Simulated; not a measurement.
**Which way does GaS + SnSe ⇌ GaSe + SnS run?**

Plane-wave DFT with scalar-relativistic PAW potentials, cutoff 420 eV, Γ-centred meshes chosen by cell and gap, Gaussian smearing with energies taken to zero width. Every cell was relaxed (cell and atoms) in a run of its own, within the symmetry of its start. Functional: PBE.

Total energies hold large constants for each element; a whole number of eV per atom of each element is taken off below, which cancels in a balanced reaction.

| compound | lowest structure computed | structures tried | V (Å³/atom) | gap on mesh (eV) | E (eV per formula unit, common shift removed) |
| --- | --- | --- | --- | --- | --- |
| GaS | P6_3/mmc | 3 | 25.36 | 2.03 | -1.4005 |
| SnSe | Pnma | 6 | 28.29 | 0.67 | -1.1685 |
| GaSe | R3m | 6 | 28.70 | 1.34 | -1.2886 |
| SnS | Pnma | 12 | 25.65 | 1.05 | -1.1869 |

Problem. Work out the reaction energy at 0 K.

Solution. ΔE = E(GaSe) + E(SnS) − E(GaS) − E(SnSe) = 0.093 eV, or 9.0 kJ per mole of reaction (23.4 meV/atom). The left side is lower: Ga takes S and Sn takes Se. All four are computed as solids; where they are solids at ordinary conditions entropy changes little. A lower structure that wasn't tried would shift the value, and mixed crystals may lie lower than either side.

Each cell of GaS, GaSe holds layers, and where no dispersion correction was added their binding is poorly described.

Run times: 4 timed runs behind this (PBE cell relaxation; inputs of 4 to 8 atoms) needed 5.9 s to 7 min of wall time each, on 1 to 4 threads of various AMD EPYC, Arm Neoverse and Intel Xeon processors. Launch command of the longest: `dft run input.yaml --threads 1 --pin off --max-ram 2560MiB --backend cpu --events-out ev --progress --plain --runs-dir out`. The hosts were shared, so the times are rough. The program was a development build.
